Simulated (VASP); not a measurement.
This VASP 6.6.1 run on Ni3Ge needs a look.

File INCAR:

```
ALGO = Fast
EDIFF = 1E-6
EDIFFG = -0.01
ENCUT = 500
GGA = 91
IBRION = 1
ISIF = 2
ISMEAR = -1
ISPIN = 2
IVDW = 13
LASPH = True
LCHARG = False
LMAXMIX = 4
LORBIT = 11
LREAL = False
LWAVE = False
MAGMOM = 0 -0.12 0.39 -0.29
NELM = 75
NSW = 30
POTIM = 5.0
PREC = Accurate
SIGMA = 0.05
VDW_A1 = 0.39581542
VDW_A2 = 4.93405761
VDW_S6 = 1.0
VDW_S8 = 0.77283111
```

Contents of KPOINTS:

```
k-points
0
Gamma
  8 8 8
```

POSCAR

```
Ni3Ge
1.0
    3.5303341067      0.0000000000      0.0000000000
    0.0000000000      3.5303341067      0.0000000000
    0.0000000000      0.0000000000      3.5303341067
Ge Ni
1 3
Selective dynamics
Direct
   -0.0261050000      0.0332110000      0.0199180000  F F F
    0.5106430000      0.4897910000      0.0056460000  T T T
   -0.0301550000      0.5269140000      0.5203290000  T T T
    0.4911570000      0.0068080000      0.5019720000  T T T
```

Potentials or basis: VASP PAW PBE potentials, release 54 (Ge, Ni).

Launch:

```sh
$ cat potpaw_PBE.54/Ge/POTCAR potpaw_PBE.54/Ni/POTCAR > POTCAR
$ mpirun -np 1 vasp_std > vasp.out
```

OUTCAR:

```text
EDIFF = 1E-6
   EDIFFG = -0.01
   ENCUT = 500
   GGA = 91
   IBRION = 1
   ISIF = 2
   ISMEAR = -1
   ISPIN = 2
   IVDW = 13
   LASPH = True
   LORBIT = 11
   LREAL = False
   NELM = 75
   NSW = 30
   POTIM = 5.0
   PREC = Accurate

 ion  position               nearest neighbor table
   1  0.974  0.033  0.020-   2 2.30   4 2.41   3 2.48   3 2.48   2 2.49   4 2.50   4 2.50   3 2.51
[... 1467 lines left out ...]
     3.530334107  0.000000000  0.000000000     0.283259309  0.000000000  0.000000000
     0.000000000  3.530334107  0.000000000     0.000000000  0.283259309  0.000000000
     0.000000000  0.000000000  3.530334107     0.000000000  0.000000000  0.283259309

 POSITION                                       TOTAL-FORCE (eV/Angst)
 -----------------------------------------------------------------------------------
      3.43817      0.11725      0.07032       -10.157703      6.350585      0.204376
      1.10231      2.20522      0.11433        10.676319     -3.854770     -8.627827
      4.04062      1.75067      1.69331       -10.072089     -2.319711     10.505180
      1.36809      0.01456      1.91689         9.553473     -0.176104     -2.081729
 -----------------------------------------------------------------------------------
    total drift:                                9.731124      0.312604     -2.696813

  FREE ENERGIE OF THE ION-ELECTRON SYSTEM (eV)
  ---------------------------------------------------
  free  energy   TOTEN  =       -13.4126441695 eV

  energy  without entropy=      -13.3910513753  energy(sigma->0) =      -13.40184777

 total charge

# of ion       s       p       d       tot
------------------------------------------
    1        1.110   1.248   0.210   2.569
    2        0.760   0.867   8.638  10.265
    3        0.773   0.786   8.550  10.109
    4        0.674   0.760   8.998  10.433
--------------------------------------------------
tot          3.317   3.661  26.397  33.375

 magnetization (x)

# of ion       s       p       d       tot
------------------------------------------
    1        0.000   0.000   0.000   0.001
    2       -0.000   0.000  -0.003  -0.002
    3        0.000   0.000  -0.008  -0.008
    4        0.000   0.000  -0.002  -0.002
--------------------------------------------------
tot          0.000   0.001  -0.013  -0.011
```

On the terminal:

```text
POSCAR found type information on POSCAR GeNi
[... 38 lines left out ...]

 soft stop encountered!  aborting job ...
 deleting file STOPCAR
```

How did it end, and where is the flaw?

The run was cut off at its time limit. The input holds a flaw that was put in on purpose: ionic step far too long (POTIM = 5; IBRION = 1).

Timing: the PW91+D4 relaxation behind this (4 atoms in its input) was stopped at its time limit after 5.2 min of wall time on one MPI rank of Intel Xeon 6975P-C (Granite Rapids). The host was shared with other jobs.
